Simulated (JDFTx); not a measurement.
Crystal: ZrO2.

```
Zr O
1.0
     0.00000    2.54507    2.54507
     2.54507    0.00000    2.54507
     2.54507    2.54507    0.00000
Zr O
1 2
Direct
  0.00000 0.00000 0.00000
  0.75000 0.75000 0.75000
  0.25000 0.25000 0.25000
```

Measurements of this composition are mostly on another form, of space group No. 14.

```yaml
Program: JDFTx 1.7.0 (patched build)
Task: single point
Functional: PBE
Potentials_or_basis: PseudoDojo-SR-PBE-0.5-standard
Cutoff: 1143 eV
Density_cutoff: 9143 eV
k_mesh: 9 × 9 × 9
Occupations: fermi-dirac, width 0.05 eV
Spin: no spin polarisation
```

On this cell: pressure 3.2 GPa; largest force zero by symmetry; band gap on the k mesh 3.42 eV, indirect (least direct gap 3.90 eV).

The same run follows on a disturbed copy (atoms moved at random, drawn with an rms of 0.05 Å):

```xyz
3
Lattice="0.0000 2.5451 2.5451 2.5451 0.0000 2.5451 2.5451 2.5451 0.0000" Properties=species:S:1:pos:R:3 pbc="T T T"
Zr    0.0372    0.0170   -0.0401
O     3.7909    3.7916    3.8455
O     1.2580    1.2413    1.3113
```

Question: What does the disturbed cell give?

Answer: The energy moves by +9.5 meV/atom; pressure 4.4 GPa; largest force 0.551 eV/Å; band gap on the k mesh 3.49 eV, indirect (least direct gap 3.93 eV).

Forces on the atoms (eV/Å):
```
Zr  -0.291 -0.250  0.396
O    0.327  0.161 -0.151
O   -0.036  0.089 -0.245
```

Stress tensor (GPa, compression positive):
```
 4.41  0.06 -0.47
 0.06  4.41 -0.91
-0.47 -0.91  4.37
```

Caveats: an odd mesh through Γ misses points on the zone boundary, where band edges often lie.

Run times: of two timed runs behind this (PBE single point; inputs of 3 atoms), the shorter needed 2.8 min of wall time and the longer 30 min, on one thread of Intel Xeon Platinum 8259CL (Skylake/Cascade Lake). Launch command: `jdftx -c 1 -i ZrO2.in -o ZrO2.out`. The hosts were shared with other jobs, which can slow a run.
